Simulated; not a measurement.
# MnAu (Pm-3m): convergence with smearing width

Aim: find how far smearing width must go before the results for MnAu settle, at PBE. This setting moves, with any that are tied to it; all else stays.

Program: an electronic-structure code. These are calculated values, not measurements. Logs are shortened: lines on timing, memory, paths and dates and some standing lists are left out, and cuts for length are marked.

## (1) Starting point

The structure is cubic, space group Pm-3m (No. 221). Conventional cell: a = 3.208 Å, b = 3.208 Å, c = 3.208 Å, α = 90.00°, β = 90.00°, γ = 90.00°. Around Au (site symmetry m-3m) lie 8 Mn at 2.78 Å. Mn (site symmetry m-3m) is surrounded by 8 Au at 2.78 Å.

The cell comes from a database or a generator and needn't be the stable form of this composition.

## (2) With smearing width 0.3 eV

Contents of input.yaml:

```yaml
crystal:
  lattice:
    - [3.20775807, 0.0, 0.0]
    - [0.0, 3.20775807, 0.0]
    - [0.0, 0.0, 3.20775807]
  atoms:
    - { symbol: Au, position: [0.0, 0.0, 0.0] }
    - { symbol: Mn, position: [0.5, 0.5, 0.5], spin: 4.0 }
hamiltonian:
  xc: pbe
  pseudopotentials: { kind: nc }
magnetization:
  spin_polarized: true
kpoints:
  mp_grid: { grid: [7, 7, 7] }
scf:
  occupations: { method: methfessel_paxton, width: 0.3 }
output:
  forces: true
  stress: true
  eigenvalues: true
```

Potentials or basis: NC.

On the command line:

```console
> dft run input.yaml --threads 2 --pin off --max-ram 5632MiB --backend cpu --events-out ev --progress --plain --runs-dir out
```

It took 9.8 s on 2 threads of Intel Xeon at 2.50GHz (Skylake/Cascade Lake), shared host; peak memory 0.41 GiB.

Results:

* Free energy: -7089.7568 eV
* Pressure: 1.6 GPa
* Band gap on the k mesh: none (metal or under the smearing width)
* Net moment: 4.28 μB per cell
* Absolute moment: 4.38 μB per cell
* Site moments: Au +0.13; Mn +4.02 μB

## (3) With smearing width 0.2 eV

input.yaml: that of step 2 with these lines changed.

```diff
@@ -16,3 +16,3 @@
 scf:
-  occupations: { method: methfessel_paxton, width: 0.3 }
+  occupations: { method: methfessel_paxton, width: 0.2 }
 output:
```

Potentials or basis: NC.

On the command line:

```console
> dft run input.yaml --threads 2 --pin off --max-ram 5632MiB --backend cpu --events-out ev --progress --plain --runs-dir out
```

It took 9.6 s on 2 threads of Intel Xeon at 2.50GHz (Skylake/Cascade Lake), shared host; peak memory 0.41 GiB.

Results:

```
Free energy            : -7089.7600 eV
Pressure               : 1.8 GPa
Band gap on the k mesh : none (metal or under the smearing width)
Net moment             : 4.31 μB per cell
Absolute moment        : 4.41 μB per cell
Site moments           : Au +0.14; Mn +4.04 μB
```

## (4) With smearing width 0.15 eV

input.yaml: that of step 3 with these lines changed.

```diff
@@ -16,3 +16,3 @@
 scf:
-  occupations: { method: methfessel_paxton, width: 0.2 }
+  occupations: { method: methfessel_paxton, width: 0.15 }
 output:
```

On the command line:

```console
> dft run input.yaml --threads 2 --pin off --max-ram 5632MiB --backend cpu --events-out ev --progress --plain --runs-dir out
```

Wall time 11 s (2 threads of Intel Xeon at 2.50GHz (Skylake/Cascade Lake), shared host); peak memory 0.42 GiB.

Results:

| Quantity | Value |
| --- | --- |
| Free energy | -7089.7609 eV |
| Pressure | 2.0 GPa |
| Band gap on the k mesh | none (metal or under the smearing width) |
| Net moment | 4.32 μB per cell |
| Absolute moment | 4.42 μB per cell |
| Site moments | Au +0.14; Mn +4.05 μB |

## (5) With smearing width 0.1 eV

input.yaml: that of step 4 with these lines changed.

```diff
@@ -16,3 +16,3 @@
 scf:
-  occupations: { method: methfessel_paxton, width: 0.15 }
+  occupations: { method: methfessel_paxton, width: 0.1 }
 output:
```

On the command line:

```console
> dft run input.yaml --threads 2 --pin off --max-ram 5632MiB --backend cpu --events-out ev --progress --plain --runs-dir out
```

Run time: 12 s. Hardware: 2 threads of Intel Xeon at 2.50GHz (Skylake/Cascade Lake), shared host; peak memory 0.42 GiB.

What came out:

| Property | Result |
| --- | --- |
| Free energy | -7089.7614 eV |
| Pressure | 2.1 GPa |
| Band gap on the k mesh | none (metal or under the smearing width) |
| Net moment | 4.33 μB per cell |
| Absolute moment | 4.43 μB per cell |
| Site moments | Au +0.15; Mn +4.05 μB |

## (6) With smearing width 0.05 eV

input.yaml: that of step 5 with these lines changed.

```diff
@@ -16,3 +16,3 @@
 scf:
-  occupations: { method: methfessel_paxton, width: 0.1 }
+  occupations: { method: methfessel_paxton, width: 0.05 }
 output:
```

Potentials or basis: NC.

On the command line:

```console
> dft run input.yaml --threads 2 --pin off --max-ram 5632MiB --backend cpu --events-out ev --progress --plain --runs-dir out
```

Run time: 11 s. Hardware: 2 threads of Intel Xeon at 2.50GHz (Skylake/Cascade Lake), shared host; peak memory 0.41 GiB.

Results (log left out):

* Free energy: -7089.7617 eV
* Pressure: 2.1 GPa
* Band gap on the k mesh: none (metal or under the smearing width)
* Net moment: 4.33 μB per cell
* Absolute moment: 4.43 μB per cell
* Site moments: Au +0.15; Mn +4.06 μB

## (7) With smearing width 0.025 eV

input.yaml: that of step 6 with these lines changed.

```diff
@@ -16,3 +16,3 @@
 scf:
-  occupations: { method: methfessel_paxton, width: 0.05 }
+  occupations: { method: methfessel_paxton, width: 0.025 }
 output:
```

On the command line:

```console
> dft run input.yaml --threads 2 --pin off --max-ram 5632MiB --backend cpu --events-out ev --progress --plain --runs-dir out
```

Run time: 13 s. Hardware: 2 threads of Intel Xeon at 2.50GHz (Skylake/Cascade Lake), shared host; peak memory 0.41 GiB.

Results (log left out):

```
Free energy            : -7089.7617 eV
Pressure               : 2.1 GPa
Band gap on the k mesh : none (metal or under the smearing width)
Net moment             : 4.33 μB per cell
Absolute moment        : 4.43 μB per cell
Site moments           : Au +0.14; Mn +4.05 μB
```

## (8) With smearing width 0.01 eV

input.yaml: that of step 7 with these lines changed.

```diff
@@ -16,3 +16,3 @@
 scf:
-  occupations: { method: methfessel_paxton, width: 0.025 }
+  occupations: { method: methfessel_paxton, width: 0.01 }
 output:
```

On the command line:

```console
> dft run input.yaml --threads 2 --pin off --max-ram 5632MiB --backend cpu --events-out ev --progress --plain --runs-dir out
```

It took 13 s on 2 threads of Intel Xeon at 2.50GHz (Skylake/Cascade Lake), shared host; peak memory 0.42 GiB.

It converged, with:

```
Free energy            : -7089.7617 eV
Pressure               : 2.1 GPa
Band gap on the k mesh : none (metal or under the smearing width)
Net moment             : 4.33 μB per cell
Absolute moment        : 4.43 μB per cell
Site moments           : Au +0.14; Mn +4.05 μB
```

## (9) With smearing width 0.005 eV

input.yaml: that of step 8 with these lines changed.

```diff
@@ -16,3 +16,3 @@
 scf:
-  occupations: { method: methfessel_paxton, width: 0.01 }
+  occupations: { method: methfessel_paxton, width: 0.005 }
 output:
```

Potentials or basis: NC.

On the command line:

```console
> dft run input.yaml --threads 2 --pin off --max-ram 5632MiB --backend cpu --events-out ev --progress --plain --runs-dir out
```

Log:

```text
Warning: RAYON_NUM_THREADS=2 ignored (pool sized by the plan → 2); use --threads N
Engine: dft, x86_64-unknown-linux-gnu
Pseudopotentials: kind: nc
Pseudopotential: Au, nc, valence charge 19, recommended cutoff 1034.032677 eV (normal), Au.nc.paw
Pseudopotential: Mn, nc, valence charge 15, recommended cutoff 1306.14654 eV (normal), Mn.nc.paw
Functional definition: PBE
  parameter kappa = 0.804
  parameter beta = 0.06672455060314922
  exchange = pbe_x(kappa = kappa, mu = beta*pi^2/3)
  correlation = pbe_c(beta = beta)
Crystal: 2 atoms, lattice volume = 33.007 Å³
Basis set: ecut = 1306.14654 eV, 3575 PW (Γ), exchange–correlation on 80×80×80 points (8 copies of the dense FFT grid, shifted against one another)
Bands: 23, of which v1, the nominal top of the filled ones, is band 17 counted from 1 (16 counted from 0)
Symmetry: 48 space group operations
Space group: Pm-3m (ITA 221), of the structure as read, at distance tolerance 3.2e-5 Å
Magnetic group: BNS 221.92 (UNI 1594), of the structure as read, at distance tolerance 3.2e-5 Å
k-points: 20 of 343
Non-local potential: Au, projectors of the file, l = 0: 2, l = 1: 2, l = 2: 2, l = 3: 1
Non-local potential: Mn, projectors of the file, l = 0: 2, l = 1: 2, l = 2: 2
Initial density: superposition of atomic densities (chi_scale 0.1, normalization cell, long waves kept (reshape's long-wave potential 0.00 eV rms))
Starting moments: Σ|m| = 4 μB on 1 of 2 sites
Initial wavefunctions: pseudopotential atomic-orbital guess
Functional: x = pbe(κ = 0.804, μ = 0.2195149727645171), c = pbe(β = 0.06672455060314922)
SCF iter   1: F=—  HF=-7109.457558 eV  |F-HF|=—  |Δ(HF+E_count)|=         —  Δρ=5.59e-1 (↑2.40e-1 ↓5.59e-1)  dr2=2.62e2  dr2_m=1.39e1  M=0.553 μB ∫|m|=0.576 μB  β_m=0.30  ethr=3.10e-3  ⟨swp⟩=7.2  Hψ=4630  notcnv=0
preconditioner: auto → none  [insulator: Δε(μ)=0.021 eV  Ē_g=8.851 eV  σ=0.005 eV  W_gap=0.62  n_scr=6 (ndim 8)  ℏωp=27.4 eV  f_vac=0.000  D(μ)=21.48/eV (n_scr^D=738)  ε∞_Penn≈10.6]
SCF iter   2: F=—  HF=-7149.733249 eV  |F-HF|=—  |Δ(HF+E_count)|=    4.03e1  S|Δr|=    0.00e0  Δρ=5.56e-1 (↑5.56e-1 ↓2.53e-1)  dr2=2.61e2  dr2_m=8.84e0  M=1.026 μB ∫|m|=1.027 μB  β_m=0.30  ethr=3.10e-3  ⟨swp⟩=8.4  Hψ=3965  notcnv=0  defer=63
SCF iter   3: F=—  HF=-7094.946963 eV  |F-HF|=—  |Δ(HF+E_count)|=    5.48e1  S|Δr|=    0.00e0  Δρ=1.74e-1 (↑1.74e-1 ↓1.34e-1)  dr2=3.71e1  dr2_m=5.33e-1  M=2.165 μB ∫|m|=2.210 μB  β_m=0.30  ethr=3.10e-3  ⟨swp⟩=6.3  Hψ=3337  notcnv=0  defer=52
SCF iter   4: F=—  HF=-7089.134029 eV  |F-HF|=—  |Δ(HF+E_count)|=    5.81e0  S|Δr|=    0.00e0  Δρ=1.05e-1 (↑1.05e-1 ↓5.86e-2)  dr2=8.44e-1  dr2_m=1.95e0  M=3.534 μB ∫|m|=3.559 μB  β_m=1.00  ethr=3.10e-3  ⟨swp⟩=4.4  Hψ=2404  notcnv=0  defer=56
SCF iter   5: F=—  HF=-7089.958291 eV  |F-HF|=—  |Δ(HF+E_count)|=   8.24e-1  S|Δr|=    0.00e0  Δρ=5.81e-2 (↑2.26e-2 ↓5.81e-2)  dr2=1.80e0  dr2_m=3.22e-1  M=4.087 μB ∫|m|=4.164 μB  β_m=1.00  ethr=2.48e-3  ⟨swp⟩=3.8  Hψ=1917  notcnv=0  defer=41
SCF iter   6: F=—  HF=-7089.762740 eV  |F-HF|=—  |Δ(HF+E_count)|=   1.96e-1  S|Δr|=    0.00e0  Δρ=1.78e-2 (↑1.49e-2 ↓1.78e-2)  dr2=8.43e-2  dr2_m=6.85e-2  M=4.332 μB ∫|m|=4.407 μB  β_m=0.30  ethr=2.48e-3  ⟨swp⟩=2.8  Hψ=1528  notcnv=0  defer=40
Mixer restart at iter 6: flushing history
spin-set hold released at iteration 6 (site moments contracting): the magnetisation degrees of freedom join the quasi-Newton model from the next iteration; the mixer history was flushed
SCF iter   7: F=—  HF=-7089.757159 eV  |F-HF|=—  |Δ(HF+E_count)|=   5.58e-3  S|Δr|=    0.00e0  Δρ=1.49e-2 (↑1.49e-2 ↓8.09e-3)  dr2=2.41e-2  dr2_m=3.35e-2  M=4.297 μB ∫|m|=4.380 μB  β_m=0.34  ethr=2.48e-4  ⟨swp⟩=3.2  Hψ=1633  notcnv=0  defer=39
SCF iter   8: F=—  HF=-7089.758512 eV  |F-HF|=—  |Δ(HF+E_count)|=   1.35e-3  S|Δr|=    0.00e0  Δρ=9.43e-3 (↑7.14e-3 ↓9.43e-3)  dr2=1.17e-2  dr2_m=1.86e-2  M=4.332 μB ∫|m|=4.415 μB  β_m=0.36  ethr=7.09e-5  ⟨swp⟩=3.7  Hψ=1833  notcnv=0  defer=39
SCF iter   9: F=—  HF=-7089.761155 eV  |F-HF|=—  |Δ(HF+E_count)|=   2.64e-3  S|Δr|=    0.00e0  Δρ=2.86e-3 (↑2.86e-3 ↓2.33e-3)  dr2=1.91e-4  dr2_m=1.90e-3  M=4.332 μB ∫|m|=4.422 μB  β_m=0.42  ethr=3.45e-5  ⟨swp⟩=2.3  Hψ=1377  notcnv=0  defer=39
SCF iter  10: F=—  HF=-7089.761720 eV  |F-HF|=—  |Δ(HF+E_count)|=   5.65e-4  S|Δr|=    0.00e0  Δρ=3.66e-4 (↑3.66e-4 ↓2.97e-4)  dr2=6.43e-5  dr2_m=9.41e-6  M=4.332 μB ∫|m|=4.426 μB  β_m=0.55  ethr=5.61e-7  ⟨swp⟩=3.0  Hψ=1994  notcnv=0  defer=39
SCF iter  11: F=—  HF=-7089.761705 eV  |F-HF|=—  |Δ(HF+E_count)|=   1.49e-5  S|Δr|=    0.00e0  Δρ=1.84e-4 (↑1.76e-4 ↓1.84e-4)  dr2=1.50e-6  dr2_m=9.42e-6  M=4.332 μB ∫|m|=4.426 μB  β_m=0.67  ethr=1.89e-7  ⟨swp⟩=2.3  Hψ=1636  notcnv=0  defer=39
SCF iter  12: F=—  HF=-7089.761709 eV  |F-HF|=—  |Δ(HF+E_count)|=   4.41e-6  S|Δr|=    0.00e0  Δρ=2.95e-5 (↑2.56e-5 ↓2.95e-5)  dr2=9.64e-8  dr2_m=1.50e-7  M=4.332 μB ∫|m|=4.427 μB  β_m=0.74  ethr=2.94e-10  ⟨swp⟩=11.1  Hψ=6122  notcnv=0
SCF iter  13: F=-7089.761710 eV  HF=-7089.761710 eV  |F-HF|=6.30e-9  |Δ(HF+E_count)|=   1.03e-7  S|Δr|=    0.00e0  Δρ=1.11e-5 (↑7.98e-6 ↓1.11e-5)  dr2=8.98e-9  dr2_m=2.17e-8  M=4.332 μB ∫|m|=4.427 μB  ethr=2.84e-10  ⟨swp⟩=4.2  Hψ=2952  notcnv=0
SCF 1 converged in 13 iterations: F = -7089.761710 eV  dr2 = 8.98e-9
this state was not tested for a lower state beside it, because cold or Methfessel-Paxton smearing, or corrected tetrahedra, fill the levels in a way that the test cannot read (fill_not_monotonic; see scf.lower_state_search)
SCF converged after 13 iterations
Magnetization: 4.3324 μB (19.1662 up, 14.8338 down)
Absolute magnetization: 4.4269 μB (∫|ρ↑−ρ↓|)
Spin contamination: 0.0942 ħ² per cell (⟨S²⟩ above its minimum at these occupations)
Per-site moments (μB) at R_I (Å): [(0.1449565275910758, 1.1459249908484985), (4.0546814391735895, 1.1459249908484985)]
Free energy (F): -7089.761710 eV
Harris-Foulkes:  -7089.761710 eV  (|F-HF|=6.30e-9)
Internal energy: -7089.761709 eV  (E = F + TS)
E sigma→0 (E₀):  -7089.761709 eV
Entropy (-TS):   -0.000001 eV (-0.000 meV/atom)
Fermi energy:    17.459010 eV
--- Per-component energies (eV) ---
  E_band       = -480.447580
  E_kinetic    = 2471.322267
  E_local      = -4847.572540  (includes V_loc(G=0)·N_el)
  E_nonlocal   = -128.946281
  E_hartree    = 1495.327812
  E_xc         = -1322.085594
  E_vxc        = -965.908022  (∫ρ·V_xc dr)
  E_ewald      = -4757.807373
  E_smearing   = -0.000001  (= −TS)
  E_closure    = -0.000000  (closes the sum)
  Σ components = -7089.761710   (vs F -7089.761710, Δ=0.00e0)
--- Forces (eV/Å), atoms counted from 1 ---
  atom   1  Au    -0.00000000    -0.00000000    -0.00000000
  atom   2  Mn     0.00000000    -0.00000000     0.00000000
  max |Σ_I F_I| component: 2.60e-28 eV/Å
--- Stress (GPa, compression-positive) ---
        2.114389      -0.000000       0.000000
        0.000000       2.114389       0.000000
        0.000000       0.000000       2.114389
  P = ⅓ Tr σ = 2.1144 GPa (21.144 kbar)
--- Band table (eV; the first three rows and the last of 40) ---
  k-point 0 ↑: bands = ["-88.5121", "-63.8298", "-39.8600", "-39.8600", "-39.8600", "-32.6991", "-32.6991", "-32.6991", "8.2322", "11.1920", "11.1920", "13.1262", "13.1262", "13.1262", "14.9987", "14.9987", "15.8786", "15.8786", "15.8786", "23.6686", "23.6686", "23.6686", "28.9919"]
  k-point 1 ↑: bands = ["-88.5120", "-63.8295", "-39.8657", "-39.8594", "-39.8594", "-32.7039", "-32.6990", "-32.6990", "8.5831", "11.3168", "11.3807", "13.0835", "13.0835", "13.2147", "14.8477", "15.0565", "15.6022", "15.6022", "15.7707", "21.7197", "24.3951", "24.3951", "29.6032"]
  k-point 2 ↑: bands = ["-88.5117", "-63.8289", "-39.8786", "-39.8582", "-39.8582", "-32.7148", "-32.6987", "-32.6987", "9.5332", "11.6466", "11.8557", "12.9891", "12.9891", "13.4466", "14.4569", "15.0767", "15.0767", "15.1858", "15.4951", "18.7472", "26.2432", "26.2432", "29.6766"]
  k-point 19 ↓: bands = ["-88.3984", "-60.0321", "-39.7565", "-39.7563", "-39.7563", "-28.6843", "-28.6843", "-28.6840", "11.8336", "11.9347", "11.9347", "14.2787", "14.2787", "15.6884", "16.6299", "16.6299", "19.6060", "19.6060", "21.0355", "22.7390", "23.7798", "23.7798", "24.9224"]
```

Run time: 13 s. Hardware: 2 threads of Intel Xeon at 2.50GHz (Skylake/Cascade Lake), shared host; peak memory 0.42 GiB.

What came out:

```
Free energy            : -7089.7617 eV
Pressure               : 2.1 GPa
Band gap on the k mesh : none (metal or under the smearing width)
Net moment             : 4.33 μB per cell
Absolute moment        : 4.43 μB per cell
Site moments           : Au +0.14; Mn +4.05 μB
```

## (10) The series at a glance

```csv
smearing width,"energy less the tightest run, at zero smearing (meV/atom)",pressure (GPa),absolute moment (μB),SCF cycles,CPU time (s),peak memory (GiB)
0.3 eV,1.14,1.60,4.38,13,17,0.41
0.2 eV,0.24,1.84,4.41,12,17,0.41
0.15 eV,0.13,1.95,4.42,13,19,0.42
0.1 eV,0.07,2.10,4.43,13,19,0.42
0.05 eV,-0.01,2.13,4.43,12,17,0.41
0.025 eV,0.00,2.11,4.43,13,21,0.41
0.01 eV,0.00,2.11,4.43,13,21,0.42
0.005 eV,0.00,2.11,4.43,13,21,0.42
```

Against the tightest run, the energy stays within 1 meV/atom from 0.2 eV on; the pressure stays within 0.1 GPa from 0.1 eV on; the absolute moment stays within 0.02 μB from 0.2 eV on. Narrower smearing needs a denser k mesh, so at a fixed mesh the narrowest width isn't the most accurate. The tightest run that finished is the yardstick and may itself not be fully converged.
